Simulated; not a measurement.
## Strain response of MoSe$_{2}$

The calculation used DFT PBE, scalar-relativistic, plane waves, PAW. Settings: 420 eV cutoff, 12×12×2 k-mesh, Gaussian smearing of 0.02 eV, no spin polarisation.

Starting point, cell and atoms relaxed:

```xyz
6
Lattice="3.3209 0.0000 0.0000 -1.6605 2.8760 0.0000 0.0000 0.0000 14.8270" Properties=species:S:1:pos:R:3 pbc="T T T"
Mo    1.6605    0.9587   11.1202
Mo    0.0000    1.9173    3.7067
Se    0.0000    1.9173   12.7889
Se    1.6605    0.9587    5.3755
Se    0.0000    1.9173    9.4515
Se    1.6605    0.9587    2.0380
```

Deformation: shear that moves c along a by the strain times its height over the a-b plane, the cell held and the atoms relaxed, all within the symmetry that the strain leaves. Energies are extrapolated to zero smearing. Gaps are Kohn–Sham gaps over the whole zone.

Task: Give the structure at +6.0 %.

Result:
```xyz
6
Lattice="3.3209 0.0000 0.0000 -1.6605 2.8760 0.0000 0.8896 0.0000 14.8270" Properties=species:S:1:pos:R:3 pbc="T T T"
Mo    2.3277    0.9793   11.1202
Mo    0.2224    1.8967    3.7067
Se    0.6676    1.9380   12.7883
Se    1.8833    0.9380    5.3749
Se    0.6668    1.9380    9.4521
Se    1.8824    0.9380    2.0386
```
Space group C2/c (15), 0.3 meV/atom over the relaxed crystal.

Run times: 12 of the runs behind this (inputs of 6 atoms) took 9.7 s to 3.8 min of wall time each (median 2.3 min), on one thread of AMD EPYC 7R43 (Zen 3) or Arm Neoverse V1. For example: PBE single point, 9.7 s; PBE relaxation (5 runs), 2.1 to 3.8 min each. The times give a sense of scale, and aren't a controlled comparison. The hosts were shared, so the times are rough. The program was a development build.
